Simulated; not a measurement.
Runs of the program on ScAs. The structure is cubic, space group Fm-3m (No. 225). Conventional cell: a = 5.464 Å, b = 5.464 Å, c = 5.464 Å, α = 90.00°, β = 90.00°, γ = 90.00°. As (site symmetry m-3m) has 6 Sc at 2.73 Å as nearest neighbours. Sc (site symmetry m-3m) has 6 As at 2.73 Å as nearest neighbours.

```csv
task,level,spin,cell,cutoff (eV),points for each segment of the path,gap on the mesh (eV),pressure (GPa)
single point,HSE06,"SOC, no magnetisation",as given,420,-,none,0.1
single point,PBE0,off,as given,420,-,-,0.0
single point,PBEsol0,off,as given,420,-,-,(a)
relaxation of cell and atoms,B3LYP,off,relaxed,420,-,-,0.0
single point,B3LYP,off,as given,420,-,-,3.1
single point,r2SCANh,off,as given,500,-,-,0.2
band structure,HSEsol,off,as given,420,4,none,-2.4
band structure,HSE06,off,as given,420,4,none,0.1
```

Alike in all rows: potentials or basis built-in PAW; k mesh 4 × 4 × 4; smearing fermi-dirac 0.05 eV; the mesh is coarse, so values aren't converged.

Q: Fill in the values left out.

A: (a) -2.5.

Caveats: all runs use coarse meshes; the PAW data sets come from PBE, with cores solved anew for the run's functional, which leaves a small shift of forces and pressure; the thresholds are loose for stress (some runs); the plane-wave basis is chosen anew once the cell has moved, so the energies of steps on either side of that aren't comparable (some runs).

A k mesh can miss the band edges, and rows without SOC leave out spin-orbit coupling on As.

A gap of «none» marks a metal or a gap under the smearing width.

Cost: 8 timed runs behind this (inputs of 2 atoms) took 9.3 to 58 s of wall time each (median 45 s), on 2 threads of various AMD EPYC and Intel Xeon processors, plus one NVIDIA H100 GPU for 5 of the runs. Of these: r2SCANh single point, 9.3 s on one NVIDIA H100 GPU, with 2 threads; HSE06 single point with spin-orbit coupling, 58 s on 2 threads. Each time covers all that its run computed. The hosts were shared, and the program was a development build.
